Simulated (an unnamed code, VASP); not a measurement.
HCl: VASP beside the unnamed code

Contents of INCAR:

```
SYSTEM = HCl
ALGO = Normal
EDIFF = 1E-7
ENCUT = 520
GGA = PE
ISIF = 2
ISMEAR = -1
LASPH = .TRUE.
LCHARG = .FALSE.
LREAL = .FALSE.
LWAVE = .FALSE.
NBANDS = 11
NELM = 100
PREC = Accurate
SIGMA = 0.05
```

File KPOINTS:

```
k-points
0
G
  9 9 9
  0 0 0
```

The input POSCAR:

```
HCl
1.0
    0.0000000000      2.6750000000      2.8550000000
    2.5150000000      0.0000000000      2.8550000000
    2.5150000000      2.6750000000      0.0000000000
Cl H
1 1
Direct
    0.5000000000      0.5000000000      0.5000000000
    0.0000000000      0.0000000000      0.0000000000
```

File input.yaml:

```yaml
crystal:
  lattice:
    - [0.0, 2.675, 2.855]
    - [2.515, 0.0, 2.855]
    - [2.515, 2.675, 0.0]
  atoms:
    - { symbol: Cl, position: [0.5, 0.5, 0.5] }
    - { symbol: H, position: [0.0, 0.0, 0.0] }
hamiltonian:
  xc: pbe
  pseudopotentials: { kind: paw }
kpoints:
  mp_grid: { grid: [9, 9, 9] }
scf:
  occupations: { method: fermi_dirac, width: 0.05 }
output:
  forces: true
  stress: true
  eigenvalues: true
```

Alike in both runs: task single point; functional PBE; k mesh 9 × 9 × 9; occupations fermi-dirac, width 0.05 eV; no spin polarisation.

|  | VASP | unnamed code |
| --- | --- | --- |
| version | VASP 6.6.1 | unnamed code |
| potentials or method | VASP PAW PBE potentials, release 64 (Cl, H) | unnamed-code PAW |
| plane-wave cutoff (eV) | 520 | 420 |
| valence electrons in the cell | 8 | 8 |

The unnamed code gave:

| Property | Result |
| --- | --- |
| gap on the k mesh at the Fermi level (eV) | none |
| pressure (GPa) | -9.2 |
| largest component of the traceless stress (GPa) | 5.30 |

Question: Estimate VASP's values.

Answer: gap on the k mesh at the Fermi level (eV): none; pressure (GPa): -9.3; largest component of the traceless stress (GPa): 5.32.

A gap of «none» marks a metal or a gap that the smearing closes. With one functional, cell and mesh, what is left measures potentials, basis and numerics.

Run times:

|  | VASP | unnamed code |
| --- | --- | --- |
| wall time | not given | 1.6 s |
| run on | 1 core | 2 threads |
| processor | Intel Xeon Platinum 8488C (Sapphire Rapids) | Arm Neoverse V1 |
| launch command | `mpirun -np 1 vasp_std > vasp.out` | `dft run input.yaml --threads 2 --pin off --max-ram 5120MiB --backend cpu --events-out ev --progress --plain --runs-dir out` |

Each run was timed once on a host shared with other jobs, which can slow it. A time includes anything else that the run computed. The unnamed code was a development build.
